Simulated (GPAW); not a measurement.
Crystal: SnSe2.

```
Sn Se
1.0
     3.81100    0.00000    0.00000
    -1.90550    3.30042    0.00000
     0.00000    0.00000    6.13600
Sn Se
1 2
Cartesian
  0.0000 0.0000 0.0000
  1.9055 1.1001 4.6081
  0.0000 2.2003 1.5279
```

| Item | Value |
| --- | --- |
| Program | GPAW 26.7.0 |
| Task | relaxation of cell and atoms |
| Functional | BLYP |
| Dispersion | D3(BJ) |
| Potentials or basis | PAW data sets generated in the run's folder for this functional |
| Cutoff | 600 eV |
| Basis | pw |
| k mesh | 6 × 6 × 3 |
| Occupations | fermi-dirac, width 0.05 eV |
| Spin | no spin polarisation |

At the start: pressure 4.1 GPa; volume 25.73 Å³/atom.

Problem. How do energy, volume and symmetry change on relaxing?

Solution. Over 13 steps the energy falls by 39.5 meV/atom and the volume is 25.55 Å³/atom (-0.7 %); space group P-3m1 (No. 164, to 0.05 Å).

The path:
| step | energy change (eV) | largest force (eV/Å) | pressure (GPa) | volume (Å³) |
| --- | --- | --- | --- | --- |
| 1 | 0.0000 | 1.0207 | 4.08 | 77.18 |
| 2 | -0.0416 | 0.7625 | 2.80 | 77.90 |
| 3 | -0.0923 | 0.1325 | -0.19 | 79.79 |
| 4 | -0.0937 | 0.0733 | -0.45 | 79.91 |
| 5 | -0.0960 | 0.0020 | -0.74 | 79.91 |
| 6 | -0.1011 | 0.0923 | -1.05 | 79.57 |
| 7 | -0.1090 | 0.1754 | -1.13 | 78.54 |
| 8 | -0.1148 | 0.1669 | -0.69 | 77.22 |
| 9 | -0.1173 | 0.0856 | -0.16 | 76.53 |
| 10 | -0.1181 | 0.0199 | 0.10 | 76.44 |
| 11 | -0.1182 | 0.0095 | 0.11 | 76.50 |
| 12 | -0.1183 | 0.0023 | 0.09 | 76.56 |
| 13 | -0.1184 | 0.0044 | 0.05 | 76.65 |

Final structure:
```cif
data_structure
_symmetry_space_group_name_H-M 'P 1'
_symmetry_Int_Tables_number 1
_cell_length_a 3.8809
_cell_length_b 3.8809
_cell_length_c 5.8765
_cell_angle_alpha 90.000
_cell_angle_beta 90.000
_cell_angle_gamma 120.000
_cell_volume 76.65
loop_
_atom_site_label
_atom_site_type_symbol
_atom_site_fract_x
_atom_site_fract_y
_atom_site_fract_z
_atom_site_occupancy
Sn1 Sn 0.00000 0.00000 0.00000 1
Se1 Se 0.66667 0.33333 0.72943 1
Se2 Se 0.33333 0.66667 0.27057 1
```

Caveat: the real-space grid changes only in steps as the cell moves.

Run time: the BLYP+D3(BJ) cell relaxation behind this (3 atoms in its input) took 3.4 min (wall time) on one thread of Arm Neoverse V1. The host was shared, so the time is rough.
